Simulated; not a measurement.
## MoS2 with Se replacing S: which input changes reach the field gradients?

Cell: a supercell of MoS2 (space group P6_3/mmc) built from an entry of the Crystallography Open Database (COD), with all atoms left at the host's positions.

```cif
data_structure
_symmetry_space_group_name_H-M 'P 1'
_symmetry_Int_Tables_number 1
_cell_length_a 9.5070
_cell_length_b 6.3380
_cell_length_c 12.3240
_cell_angle_alpha 90.000
_cell_angle_beta 90.000
_cell_angle_gamma 120.000
_cell_volume 643.10
loop_
_atom_site_label
_atom_site_type_symbol
_atom_site_fract_x
_atom_site_fract_y
_atom_site_fract_z
_atom_site_occupancy
Mo1 Mo 0.11111 0.33333 0.25000 1
Mo2 Mo 0.11111 0.83333 0.25000 1
Mo3 Mo 0.44444 0.33333 0.25000 1
Mo4 Mo 0.44444 0.83333 0.25000 1
Mo5 Mo 0.77778 0.33333 0.25000 1
Mo6 Mo 0.77778 0.83333 0.25000 1
Mo7 Mo 0.22222 0.16667 0.75000 1
Mo8 Mo 0.22222 0.66667 0.75000 1
Mo9 Mo 0.55556 0.16667 0.75000 1
Mo10 Mo 0.55556 0.66667 0.75000 1
Mo11 Mo 0.88889 0.16667 0.75000 1
Mo12 Mo 0.88889 0.66667 0.75000 1
Se13 Se 0.11111 0.33333 0.62300 1
S14 S 0.11111 0.83333 0.62300 1
S15 S 0.44444 0.33333 0.62300 1
S16 S 0.44444 0.83333 0.62300 1
S17 S 0.77778 0.33333 0.62300 1
S18 S 0.77778 0.83333 0.62300 1
S19 S 0.22222 0.16667 0.12300 1
S20 S 0.22222 0.66667 0.12300 1
S21 S 0.55556 0.16667 0.12300 1
S22 S 0.55556 0.66667 0.12300 1
S23 S 0.88889 0.16667 0.12300 1
S24 S 0.88889 0.66667 0.12300 1
S25 S 0.11111 0.33333 0.87700 1
S26 S 0.11111 0.83333 0.87700 1
S27 S 0.44444 0.33333 0.87700 1
S28 S 0.44444 0.83333 0.87700 1
S29 S 0.77778 0.33333 0.87700 1
S30 S 0.77778 0.83333 0.87700 1
S31 S 0.22222 0.16667 0.37700 1
S32 S 0.22222 0.66667 0.37700 1
S33 S 0.55556 0.16667 0.37700 1
S34 S 0.55556 0.66667 0.37700 1
S35 S 0.88889 0.16667 0.37700 1
S36 S 0.88889 0.66667 0.37700 1
```

Atoms are numbered from 1 in the order listed; like atoms form one site, named after its first atom.

Reference run. All values are calculated (DFT, PBE, plane waves and PAW, scalar-relativistic, 420 eV cutoff, Γ-centred 3×4×2 k-points, Fermi–Dirac smearing 0.01 eV), not measured.

It gives V_zz (10²¹ V/m²) Se -13.09 (η 0.00), Mo8 -8.03 (η 0.04), S14 -5.42 (η 0.11), among others. Each of these runs changes the input as listed (caps on SCF iterations aside):

A. kpoints.mp_grid.grid: [3, 4, 2] → [2, 2, 1]; hamiltonian.dispersion: not typed → d3bj
B. basis.ecutwfc: not typed → 80 eV

**Question.** How does each run end, and how far do the gradients move?

**Answer.** 

```json
{"run": "A", "Se V_zz (η)": "-13.34 (0.01)", "Mo8 V_zz (η)": "-8.24 (0.04)", "S14 V_zz (η)": "-5.52 (0.12)", "largest change of a gradient tensor, all atoms": "0.29", "note": "converged; mesh coarser than the reference's"}
{"run": "B", "Se V_zz (η)": "0.50 (0.67)", "Mo8 V_zz (η)": "10.99 (0.06)", "S14 V_zz (η)": "-2.55 (0.16)", "largest change of a gradient tensor, all atoms": "16.11", "note": "converged; cutoff below the recommended one; no gap left; on Se the largest value lies along another axis"}
```

Run B moves them most, on Mo11 (V_zz from -8.01 to 11.22). Run B holds a cutoff far too low, so its numbers aren't properties of the crystal.

In run A the shift comes from kpoints.mp_grid.grid: the other keys steer the path to self-consistency or leave the density as it is.

On the reference run: The defect repeats with the cell of 36 atoms, so it feels its images: sites between two images don't show the values beside a lone defect, and zeros or small values of η there can come from the images' arrangement. Mo and S carry a gradient in the pure host already, so the values there aren't the defect's effect alone. The shape of the repeated cell lowers the symmetry of the defect's site from 3m to 1, so η and the spread among like neighbours partly reflect the cell. Without spin–orbit coupling (the program notes it for Mo) the gradients can shift by some per cent, and by up to a factor of two as the program warns. The neighbours have not yet relaxed around the defect (largest force 2.9 eV/Å), and relaxing can change the values around it severalfold.

Time and hardware: 3 timed runs behind this (inputs of 36 atoms) took 15 to 79 s of wall time each, on 4 threads of Arm Neoverse V2. Launch command: `dft run input.yaml --threads 4 --pin off --max-ram 8192MiB --backend cpu --events-out ev --progress --plain --runs-dir out`. The machines were shared with other jobs. The program was a development build.
